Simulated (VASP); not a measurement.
The system is HfS2.

```
Hf S
1.0
     3.63966    0.00000    0.00000
    -1.81983    3.15204    0.00000
     0.00000    0.00000    6.05556
Hf S
1 2
Direct
  0.00000 0.00000 0.00000
  0.33333 0.66667 0.23605
  0.66667 0.33333 0.76395
```

The cell is a database's computed one.

- Program: VASP 6.6.1
- Task: relaxation of cell and atoms
- Functional: optB88-vdW
- Potentials or basis: VASP PAW PBE potentials, release 64 (Hf_pv, S)
- Cutoff: 600 eV
- k mesh: 8 × 8 × 5
- Occupations: fermi-dirac, width 0.05 eV
- Spin: no spin polarisation

At the start: pressure 0.8 GPa; volume 23.16 Å³/atom.

How do energy, volume and symmetry change on relaxing?

Over 13 steps the energy falls by 4.4 meV/atom and the volume is 22.46 Å³/atom (-3.0 %); space group P-3m1 (No. 164, to 0.05 Å).

The path:
| step | energy change (eV) | largest force (eV/Å) | pressure (GPa) | volume (Å³) |
| --- | --- | --- | --- | --- |
| 1 | 0.0000 | 0.2909 | 0.82 | 69.47 |
| 2 | 0.0002 | 0.0903 | -1.56 | 70.67 |
| 3 | -0.0035 | 0.1009 | -0.38 | 70.06 |
| 4 | -0.0053 | 0.0783 | -0.30 | 69.73 |
| 5 | -0.0078 | 0.0093 | 0.00 | 68.76 |
| 6 | -0.0095 | 0.0118 | 0.01 | 68.49 |
| 7 | -0.0126 | 0.0178 | 0.09 | 67.69 |
| 8 | -0.0084 | 0.0207 | 0.39 | 66.08 |
| 9 | -0.0130 | 0.0294 | 0.16 | 67.37 |
| 10 | -0.0130 | 0.0292 | 0.19 | 67.25 |
| 11 | -0.0130 | 0.0291 | 0.19 | 67.29 |
| 12 | -0.0127 | 0.0582 | -0.43 | 67.55 |
| 13 | -0.0131 | 0.0037 | 0.01 | 67.37 |

Final structure:
```
Hf S
1.0
     3.63816    0.00000    0.00000
    -1.81908    3.15074    0.00000
     0.00000    0.00000    5.87707
Hf S
1 2
Direct
  0.00000 0.00000 0.00000
  0.33333 0.66667 0.24658
  0.66667 0.33333 0.75342
```

Caveat: the PAW data sets were made with another functional, which shifts forces and pressure a little.

Run time: the optB88-vdW cell relaxation behind this (3 atoms in its input) needed 9.9 min of wall time on one MPI rank of Intel Xeon 6975P-C (Granite Rapids). Launch command: `mpirun -np 1 vasp_std > vasp.out`. The host was shared, so the time is rough.
